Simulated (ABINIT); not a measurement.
## TiRh: relaxation of cell and atoms with PBE

The system is TiRh.

```xyz
2
Lattice="3.1152 0.0000 0.0000 0.0000 3.1152 0.0000 0.0000 0.0000 3.1152" Properties=species:S:1:pos:R:3 pbc="T T T"
Rh    0.0000    0.0000    0.0000
Ti    1.5576    1.5576    1.5576
```

The cell comes from a database or a generator and needn't be the stable form of this composition.

```
Program                     : ABINIT 10.8.3 (patched build)
Task                        : relaxation of cell and atoms
Functional                  : PBE
Potentials or basis         : JTH PAW PBE v2.0
Cutoff                      : 435 eV
k mesh                      : 7 × 7 × 7
Occupations                 : fermi-dirac, width 0.05 eV
Spin                        : no spin polarisation
Cell freedom (optcell)      : 2
Optimiser (ionmov)          : 2
Cutoff smearing ecutsm (Ha) : 0.5
Force stop (Ha/bohr)        : 2e-05
Fine-grid cutoff            : 870.764 eV
```

The relaxed volume is 15.03 Å³/atom. The relaxed cell is a = 3.109 Å, b = 3.109 Å, c = 3.109 Å, α = 90.00°, β = 90.00°, γ = 90.00°. The space group after relaxing (to 0.05 Å) is Pm-3m (No. 221) and the energy gained by relaxing is 0.3 meV/atom. The ionic steps are 3 and the pressure after relaxing is 0.0 GPa. The band gap on the k mesh is none (metal or under the smearing width).

Step by step:
| step | energy change (eV) | largest force (eV/Å) | pressure (GPa) | volume (Å³) |
| --- | --- | --- | --- | --- |
| 1 | 0.0000 | 0.0000 | -1.10 | 30.23 |
| 2 | -0.0005 | 0.0000 | -0.48 | 30.13 |
| 3 | -0.0006 | 0.0000 | 0.00 | 30.05 |

Final structure:
```yaml
crystal:
  lattice:
    - [3.10902, 0.00000, 0.00000]
    - [0.00000, 3.10902, 0.00000]
    - [0.00000, 0.00000, 3.10902]
  atoms:
    - { symbol: Rh, position: [0.00000, 0.00000, 0.00000] }
    - { symbol: Ti, position: [0.50000, 0.50000, 0.50000] }
```

It took 43 s on 1 thread of AMD EPYC 7R43 64-Core Processor (Zen 3) (shared host), peak memory 0.11 GiB.
